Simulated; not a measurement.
Crystal: BaSO4.

```
Ba S O
1.0
     0.00000    3.69878    3.69878
     3.69878    0.00000    3.69878
     3.69878    3.69878    0.00000
Ba S O
1 1 4
Direct
  0.50000 0.50000 0.50000
  0.00000 0.00000 0.00000
  0.88361 0.88361 0.88361
  0.34916 0.88361 0.88361
  0.88361 0.88361 0.34916
  0.88361 0.34916 0.88361
```

The cell comes from a database or a generator and needn't be the stable form of this composition.

- Program: an electronic-structure code
- Task: relaxation of cell and atoms
- Functional: r2SCAN
- Potentials or basis: built-in PAW
- Cutoff: 500 eV (not typed: the program's choice for these potentials)
- k mesh: 6 × 6 × 6
- Occupations: fermi-dirac, width 0.05 eV
- Spin: no spin polarisation

At the start: volume 16.87 Å³/atom.

Question: Where does the relaxation end?

Answer: It ends after 6 steps and the volume is 16.16 Å³/atom (-4.2 %); space group F-43m (No. 216, to 0.05 Å).

The path:
```tsv
step	energy change (eV)	largest force (eV/Å)	volume (Å³)
1	0.0000	0.5030	101.21
2	-0.0105	0.5624	93.88
3	-0.0362	0.1041	97.31
4	-0.0368	0.0132	97.03
5	-0.0368	0.0002	96.97
6	-0.0353	0.0010	96.97
```

Final structure:
```
Ba S O
1.0
     0.00000    3.64640    3.64640
     3.64640    0.00000    3.64640
     3.64640    3.64640    0.00000
Ba S O
1 1 4
Direct
  0.50000 0.50000 0.50000
  0.00000 0.00000 0.00000
  0.88290 0.88290 0.88290
  0.35130 0.88290 0.88290
  0.88290 0.88290 0.35130
  0.88290 0.35130 0.88290
```

Caveat: the plane-wave basis is chosen anew once the cell has moved, so the energies of steps on either side of that aren't comparable; the PAW data sets come from PBE, with cores solved anew for the run's functional, which leaves a small shift of forces and pressure.

The r2SCAN cell relaxation behind this (6 atoms in its input) took 60 s of wall time on 2 threads of Arm Neoverse N1, with a peak memory of 0.61 GiB. The command was `dft run input.yaml --threads 2 --pin off --max-ram 5632MiB --backend cpu --events-out ev --progress --plain --runs-dir out`. The host was shared, and the program was a development build.
